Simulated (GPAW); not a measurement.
Here is a GPAW 26.7.0 calculation.

The input run.py:

```python
from ase import Atoms
from ase.filters import FrechetCellFilter
from ase.io import write
from ase.optimize import BFGS
from gpaw import GPAW, PW, setup_paths

setup_paths.insert(0, '.')

atoms = Atoms(['Cr', 'N'],
              cell=[[0.0, 2.19985822, 2.19985822],
                    [2.19985822, 0.0, 2.19985822],
                    [2.19985822, 2.19985822, 0.0]],
              scaled_positions=[[0.75, 0.75, 0.75],
                                [0.0, 0.0, 0.0]],
              pbc=True)
atoms.set_initial_magnetic_moments([3.0, 0.0])

calc = GPAW(mode=PW(800),
            xc='PBEsol',
            kpts={'size': (10, 10, 10), 'gamma': True},
            occupations={'name': 'fermi-dirac', 'width': 0.05},
            nbands=15,
            convergence={'density': 1e-05, 'forces': 0.0001},
            maxiter=150,
            txt='gpaw.txt')
atoms.calc = calc
opt = BFGS(FrechetCellFilter(atoms), trajectory='relax.traj', logfile='-')
done = opt.run(fmax=0.02, steps=60)
calc.write('gs.gpw')
write('result.traj', atoms)
print('Converged:', done)
print('Cell:', atoms.cell.cellpar().round(4))
print('Volume:', round(atoms.get_volume(), 4))
print(atoms.get_scaled_positions().round(5))
```

Potentials or basis: PAW data sets generated in the run's folder for this functional, pw.

The run is started by

```sh
$ gpaw-setup -f PBEsol Cr N
$ OMP_NUM_THREADS=1 python run.py
```

Q: Estimate the relaxed cell.

A: a = 3.085 Å, b = 3.085 Å, c = 3.085 Å, α = 60.00°, β = 60.00°, γ = 60.00°.

Q: Predict the band gap on the k mesh.

A: None (metal or under the smearing width).

Final structure:
```xyz
2
Lattice="0.0000 2.1812 2.1812 2.1812 0.0000 2.1812 2.1812 2.1812 0.0000" Properties=species:S:1:pos:R:3 pbc="T T T"
Cr    3.2719    3.2719    3.2719
N     0.0000    0.0000    0.0000
```

Caveat: each step starts from the last one's moments, so a moment once lost doesn't come back; the real-space grid changes only in steps as the cell moves; a cell with one magnetic atom can't hold antiferromagnetic order, which such compounds often take. With open d or f shells a metallic result of PBEsol can be an artefact of self-interaction; +U or a hybrid may open a gap.

Time and hardware: the PBEsol cell relaxation behind this (2 atoms in its input) needed 99 s of wall time on one thread of Arm Neoverse V2. The host was shared, so the time is rough.
